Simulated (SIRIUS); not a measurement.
Crystal: LiPd.

```
Pd Li
1.0
     2.76730    0.00000    0.00000
    -1.38365    2.39655    0.00000
     0.00000    0.00000    4.13060
Pd Li
1 1
Cartesian
  0.0000 1.5977 2.0653
  0.0000 0.0000 0.0000
```

- Program: SIRIUS 7.12.0
- Task: single point
- Functional: PBE
- Potentials or basis: all-electron FP-LAPW
- Cutoff: 166 eV
- Basis: apw+lo standard
- k mesh: 11 × 11 × 7
- Occupations: fermi-dirac, width 0.05 eV
- Spin: no spin polarisation

On this cell: largest force under 0.003 eV/Å; band gap on the k mesh none (metal or under the smearing width).

The same run follows on a disturbed copy (atoms moved at random):

```
Pd Li
1.0
     2.76730    0.00000    0.00000
    -1.38365    2.39655    0.00000
     0.00000    0.00000    4.13060
Pd Li
1 1
Direct
  0.31449 0.66734 0.49015
  0.00375 0.99374 0.01188
```

**Question.** What does the disturbed cell give?

**Answer.** The energy (extrapolated to zero smearing) moves by +9.5 meV/atom; largest force 0.374 eV/Å; band gap on the k mesh none (metal or under the smearing width).

Forces in eV/Å, atoms in the order of the input:
```
Pd   0.071 -0.022  0.367
Li  -0.071  0.022 -0.366
```

Cost: of two timed runs behind this (PBE single point; inputs of 2 atoms), the shorter took 50 s of wall time and the longer 3.1 min, on one thread of Arm Neoverse V1. The hosts were shared with other jobs, which can slow a run.
